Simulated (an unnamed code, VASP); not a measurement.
One calculation of BiSe, two programs

INCAR

```
SYSTEM = BiSe
PREC = Accurate
ENCUT = 520
EDIFF = 1E-6
ISMEAR = 0
SIGMA = 0.1
LREAL = .False.
LASPH = .True.
NELM = 100
ALGO = Fast
ISIF = 2
LWAVE = .False.
LCHARG = .False.
GGA = PE
NBANDS = 75
```

Contents of KPOINTS:

```
regular mesh
0
Gamma
  6 6 1
  0 0 0
```

The input POSCAR:

```
BiSe
1.0
    4.2275529436      0.0000000000      0.0000000000
   -2.1137764718      3.6611682450      0.0000000000
    0.0000000000      0.0000000000     24.1473309700
Bi Se
6 6
Direct
    0.6666666700      0.3333333300      0.4635894000
    0.3333333300      0.6666666700      0.5364106000
    0.6666666700      0.3333333300      0.7149416700
    0.3333333300      0.6666666700      0.2850583300
    0.0000000000      0.0000000000      0.8724136500
    0.0000000000      0.0000000000      0.1275863500
    0.0000000000      0.0000000000      0.6512135400
    0.0000000000      0.0000000000      0.3487864600
    0.6666666700      0.3333333300      0.2073315200
    0.3333333300      0.6666666700      0.7926684800
    0.6666666700      0.3333333300      0.9346567300
    0.3333333300      0.6666666700      0.0653432700
```

Input for the unnamed code:

```yaml
crystal:
  lattice:
    - [4.2275529436, 0.0, 0.0]
    - [-2.1137764718, 3.661168245, 0.0]
    - [0.0, 0.0, 24.14733097]
  atoms:
    - { symbol: Bi, position: [0.66666667, 0.33333333, 0.4635894] }
    - { symbol: Bi, position: [0.33333333, 0.66666667, 0.5364106] }
    - { symbol: Bi, position: [0.66666667, 0.33333333, 0.71494167] }
    - { symbol: Bi, position: [0.33333333, 0.66666667, 0.28505833] }
    - { symbol: Bi, position: [0.0, 0.0, 0.87241365] }
    - { symbol: Bi, position: [0.0, 0.0, 0.12758635] }
    - { symbol: Se, position: [0.0, 0.0, 0.65121354] }
    - { symbol: Se, position: [0.0, 0.0, 0.34878646] }
    - { symbol: Se, position: [0.66666667, 0.33333333, 0.20733152] }
    - { symbol: Se, position: [0.33333333, 0.66666667, 0.79266848] }
    - { symbol: Se, position: [0.66666667, 0.33333333, 0.93465673] }
    - { symbol: Se, position: [0.33333333, 0.66666667, 0.06534327] }
basis:
  ecutwfc: 420
kpoints:
  mp_grid: { grid: [6, 6, 1] }
hamiltonian:
  xc: pbe
scf:
  occupations: { method: gaussian, width: 0.1 }
output:
  forces: true
  stress: true
  eigenvalues: true
```

The cell is a database's computed one.

Alike in both runs: task single point; functional PBE; k mesh 6 × 6 × 1; occupations gaussian, width 0.1 eV; no spin polarisation.

|  | VASP | unnamed code |
| --- | --- | --- |
| version | VASP 6.6.1 | unnamed code |
| potentials or method | VASP PAW PBE potentials, release 64 (Bi_d, Se) | scalar-relativistic, plane waves, PAW |
| plane-wave cutoff (eV) | 520 | 420 |
| valence electrons in the cell | 126 | 186 |

|  | VASP | unnamed code | unnamed code less VASP |
| --- | --- | --- | --- |
| gap on the k mesh at the Fermi level (eV) | none | none | - |
| pressure (GPa) | 1.1 | 1.1 | 0.00 |
| largest component of the traceless stress (GPa) | 0.15 | 0.15 | -0.002 |
| rms of the force components (eV/Å) | 0.103 | 0.098 | -0.0051 |

Atom by atom the forces differ by 0.005 eV/Å (rms over components). A gap of «none» marks a metal or a gap that the smearing closes. The two sets of potentials don't hold the same shells in valence.

Caveats: spin-orbit coupling is left out, which moves the levels of the heavy elements; this functional lacks dispersion, which binds the layers, so the pressure and a relaxed spacing across them are unreliable.

Cost of the runs:

|  | unnamed code | VASP |
| --- | --- | --- |
| wall time | 4.8 s | not given |
| run on | 4 threads | 1 core |
| processor | Arm Neoverse V1 | Intel Xeon 6975P-C (Granite Rapids) |
| launch command | `dft run input.yaml --threads 4 --pin off --max-ram 10240MiB --backend cpu --events-out ev --progress --plain --runs-dir out` | `mpirun -np 1 vasp_std > vasp.out` |

Each run was timed once on a host shared with other jobs, which can slow it. A run may also have computed things that aren't shown. The unnamed code was a development build. These times show the scale of the cost.
